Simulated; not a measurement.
Relaxed bulk TiAl3:

```cif
data_structure
_symmetry_space_group_name_H-M 'I4/mmm'
_symmetry_Int_Tables_number 139
_cell_length_a 3.8453
_cell_length_b 3.8453
_cell_length_c 8.6228
_cell_angle_alpha 90.000
_cell_angle_beta 90.000
_cell_angle_gamma 90.000
_cell_volume 127.50
loop_
_atom_site_label
_atom_site_type_symbol
_atom_site_symmetry_multiplicity
_atom_site_Wyckoff_symbol
_atom_site_fract_x
_atom_site_fract_y
_atom_site_fract_z
_atom_site_occupancy
Ti1 Ti 2 a 0.00000 0.00000 0.00000 1
Al1 Al 2 b 0.50000 0.50000 0.00000 1
Al2 Al 4 d 0.00000 0.50000 0.25000 1
```

Miller indices refer to the conventional cell of I4/mmm (No. 139), a = 3.845 Å, b = 3.845 Å, c = 8.623 Å, α = 90.00°, β = 90.00°, γ = 90.00°.

Theory: DFT PBE, scalar-relativistic, plane waves, PAW. Cutoff 420 eV, Gaussian smearing of 0.10 eV, no spin polarisation. A dipole correction acts along the normal.

The slab isn't stoichiometric, so its surface energy depends on the chemical potentials; it is given with the excess atoms taken from the element's standard state, a limit at which the compound may itself be unstable, so the figure can be too low.

A relaxed slab with low-index faces, about a nanometre thick, has these properties:

```yaml
Surface_energy_with_the_excess_atoms_taken_from_the_elements: 1.80 J/m²
Work_function: 4.23 eV
```

(1) Which low-index plane was cut, and which atoms end it?

Spin polarisation was left out, and a magnetic state may lie lower.

Answers

(1) The (001) plane, with TiAl in the top plane and TiAl in the bottom one as cut, before relaxation. The planes from bottom to top: TiAl, Al2, TiAl, Al2, TiAl.

Cost: 6 of the runs behind this needed 1.9 s to 2.7 min of wall time each (median 33 s), on 1 to 4 threads of Arm Neoverse V2 or Intel Xeon at 2.5 GHz (Skylake/Cascade Lake), where recorded. For example: PBE single point (2 runs, 4 to 10 atoms), 18 to 47 s each on one thread; PBE cell relaxation (4 atoms), 82 s on one thread; PBE relaxation (10 atoms), 2.7 min on one thread. The times give a sense of scale, and aren't a controlled comparison. Some hosts were shared with other jobs. The program was a development build.
